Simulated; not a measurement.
BaTiO₃: gradients before and after relaxing the atoms

Start: a refined structure from the COD (the entry's cell lengths or inner coordinates differ somewhat from later room-temperature determinations).

```
Ba Ti O
1.0
     3.99980    0.00000    0.00000
     0.00000    3.99980    0.00000
     0.00000    0.00000    4.01800
Ba Ti O
1 1 3
Direct
  0.00000 0.00000 0.00000
  0.50000 0.50000 0.49000
  0.50000 0.50000 0.01900
  0.50000 0.00000 0.51700
  0.00000 0.50000 0.51700
```

Sites (sets of like atoms) are named by element and the number of their first atom in this list.

Method: Kohn–Sham DFT, PBE, plane waves and PAW, scalar-relativistic, 420 eV cutoff, Γ-centred 6×6×6 k-points, Fermi–Dirac smearing 0.02 eV.

The largest force at the start is 0.31 eV/Å. Relaxing the ions at fixed cell moves them by 0.025 Å at most (atom 3, O) and 0.014 Å rms. End positions:

```
CELL_PARAMETERS angstrom
3.99980 0.00000 0.00000
0.00000 3.99980 0.00000
0.00000 0.00000 4.01800
ATOMIC_POSITIONS crystal
Ba 0.00000 0.00000 0.00001
Ti 0.50000 0.50000 0.48564
O 0.50000 0.50000 0.02531
O 0.50000 0.00000 0.51602
O 0.00000 0.50000 0.51602
```

```csv
site,atom,moved (Å),first shell before,first shell after,V_zz before (10²¹ V/m²),η before
Ba,1,0.000,12 O at 2.79–2.88 Å,12 O at 2.79–2.88 Å,-0.26,0.00
Ti,2,0.018,6 O at 1.89–2.13 Å,6 O at 1.85–2.17 Å,0.041,0.00
O3,3,0.025,"2 Ti at 1.89–2.13 Å, angle 180°","2 Ti at 1.85–2.17 Å, angle 180°",2.01,0.00
O4,4,0.004,"2 Ti at 2.00 Å, angle 174°","2 Ti at 2.00 Å, angle 173°",2.74,0.02
```

Problem. How do the gradients change?

Solution. 

```
site  atom  V_zz after  η after  change of V_zz
  Ba     1       -0.70     0.00           -0.44
  Ti     2       -0.11     0.00           -0.15
  O3     3        1.58     0.00           -0.43
  O4     4        2.80     0.05           +0.06
```

The largest change of V_zz is on Ba, from -0.26 to -0.70. In per cent, |V_zz| changes by -21 to +2 on O (all sites that start above 0.5). V_zz changes sign on Ti (same axis).

Without spin–orbit coupling (the program notes it for Ba) the gradients can shift by some per cent, and by up to a factor of two, as the program warns.
After: At this cell the principal stresses reach 5 GPa in size with PBE, which can matter for small gradients.

Of two timed runs behind this (inputs of 5 atoms), the shorter needed 15 s of wall time and the longer 48 s, on one thread of Arm Neoverse V1. Launch command: `dft run input.yaml --threads 1 --pin off --max-ram 3072MiB --backend cpu --events-out ev --progress --plain --runs-dir out`. The hosts were shared, and the program was a development build.
